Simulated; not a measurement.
A first try at a run that restarts from a saved state of Nb3Si, space group Pm-3m, using the program's Python interface.

Script `restart_nb3si.py`:
```python
"""Two stages for Nb3Si: converge the density, then read it back for bands."""

import argparse

import dft as az
import numpy as np

vectors = np.array([
    [4.22, 0.0, 0.0],
    [0.0, 4.22, 0.0],
    [0.0, 0.0, 4.22],
])
nb3si = (
    az.Lattice.of(vectors)
    .atom("Nb", (0.0, 0.5, 0.5))
    .atom("Nb", (0.5, 0.0, 0.5))
    .atom("Nb", (0.5, 0.5, 0.0))
    .atom("Si", (0.0, 0.0, 0.0))
)

parser = argparse.ArgumentParser()
parser.add_argument("stage", choices=["scf", "bands"])
stage = parser.parse_args().stage
setup = (
    nb3si.calculation()
    .functional(az.Functional.PBESOL)
    .pseudopotentials("paw")
    .basis(16 * az.Ha)
    .kpoints(0, 4, 4)
    .occupations("methfessel_paxton", width=0.1)
)
if stage == "scf":
    data = setup.checkpoint(write="nb3si.run").run(threads=1, pin="off").report
    print(f"F = {data['free_energy_ev']:.5f} eV after {data['n_iterations']} iterations, saved")
else:
    points = {"G": (0.0, 0.0, 0.0), "X": (0.0, 0.5, 0.0), "M": (0.5, 0.5, 0.0), "R": (0.5, 0.5, 0.5)}
    res = setup.checkpoint(read="nb3si.run", post_process_only=True).band_structure(list(points.values()), intervals=1).run(threads=1, pin="off")
    bands = res.band_structure()
    for label, levels in zip(points, bands.channels[0].eigenvalues_ev - bands.fermi_energy_ev):
        print(f"{label:3s}", " ".join(f"{e:7.3f}" for e in levels if abs(e) < 6))
```

```console
$ python restart_nb3si.py scf
Traceback (most recent call last):
  File "restart_nb3si.py", line 33, in <module>
    data = setup.checkpoint(write="nb3si.run").run(threads=1, pin="off").report
           ~~~~~~~~~~~~~~~~~~~~~~~~~~~~~~~~~~~~~~~^^^^^^^^^^^^^^^^^^^^^^
  ...
dft.RefusalError: invalid value for `kpoints.mp_grid.grid`: each dimension must be in 1..=255
$ echo $?
1
```
(Library frames cut from the traceback.)

```console
$ python restart_nb3si.py bands
Traceback (most recent call last):
  File "restart_nb3si.py", line 37, in <module>
    res = setup.checkpoint(read="nb3si.run", post_process_only=True).band_structure(list(points.values()), intervals=1).run(threads=1, pin="off")
  ...
dft.RefusalError: invalid value for `kpoints.mp_grid.grid`: each dimension must be in 1..=255
$ echo $?
1
```
(Library frames cut from the traceback.)

Why does it end like this?

The fault: a mesh division is zero. Mended:

```diff
--- before
+++ after
@@ -28,3 +28,3 @@
     .basis(16 * az.Ha)
-    .kpoints(0, 4, 4)
+    .kpoints(6)
     .occupations("methfessel_paxton", width=0.1)
```

The mended script runs so:

```console
$ python restart_nb3si.py scf
F = -14108.25392 eV after 6 iterations, saved
```

```console
$ python restart_nb3si.py bands
G    -4.357  -2.743  -2.743  -2.414  -2.414  -2.414  -0.320  -0.320  -0.320   1.428   1.428   1.428   3.421
X    -5.099  -2.857  -2.596  -2.596  -1.794  -1.047   0.006   0.006   0.258   0.293   1.237   1.563   1.563
M    -3.918  -3.918  -3.125  -1.462  -1.163  -1.163  -1.023   0.093   0.093   0.936   1.288   1.288   1.337
R    -2.950  -2.950  -2.950  -1.901  -1.901  -1.901  -0.029  -0.029  -0.029   1.261   1.261   1.261   1.590
```

What to keep in mind:
- Absolute energies stand on the zero of these potentials, so only differences at equal settings mean something. A total without «per atom» is that of the cell as typed.
- Spin is left out of this run.
- The computed bands are complete only to about 1.3 eV above the Fermi level.
- The mesh is modest for a metal, so energies can be off by several to tens of meV an atom and pressures by half a GPa or more; differences at equal mesh fare better.
- The starting cell is as deposited in a crystallographic database; the results hold for this polymorph, which needn't be the stable one.
- Levels are Kohn-Sham eigenvalues on this mesh, without spin-orbit coupling.
- Timing: 4.7 s on 1 thread of Arm Neoverse V1, with other jobs on the host, peak memory 0.39 GiB.

(Lines on the test bed's own set-up are left out of the output.)
